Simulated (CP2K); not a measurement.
Runs of CP2K 2026.2 on Th. Symmetry: Im-3m, No. 229, cubic system. Conventional cell: a = 4.110 Å, b = 4.110 Å, c = 4.110 Å, α = 90.00°, β = 90.00°, γ = 90.00°. Th (site symmetry m-3m) is surrounded by 8 Th at 3.56 Å. This isn't the form of Th at room conditions, which is fcc.

| level | gap on the mesh (eV) | pressure (GPa) |
| --- | --- | --- |
| LDA | none | (a) |
| r2SCAN | none | -1.8 |
| PBEsol | none | -6.2 |
| OLYP | none | -4.9 |
| revPBE | none | (b) |

Alike in all rows: task atomic charges; potentials or basis GTH_POTENTIALS Th GTH-PBE-q12; DZVP-MOLOPT-SR-GTH basis; no spin polarisation; cell as given; k mesh 9 × 9 × 9; smearing fermi-dirac 0.05 eV.

Task: Fill in the values left out.

Result: (a) -7.3; (b) -2.8.

Caveats: the potentials were made for another functional, which shifts forces and pressure; spin-orbit coupling is left out, which moves the levels of the heavy elements; the basis of atomic orbitals isn't converged, which shifts pressures, moduli and gaps.

A k mesh can miss the band edges, and the runs leave out spin-orbit coupling on Th.

A gap of «none» marks a metal or a gap under the smearing width.

Cost: 5 timed runs behind this needed 2.9 to 6.4 min of wall time each (median 3.1 min), on 4 threads of Arm Neoverse N1. Launch command: `OMP_NUM_THREADS=4 cp2k.psmp -i th_charges.inp -o th_charges.out`. The hosts were shared with other jobs, which can slow a run.
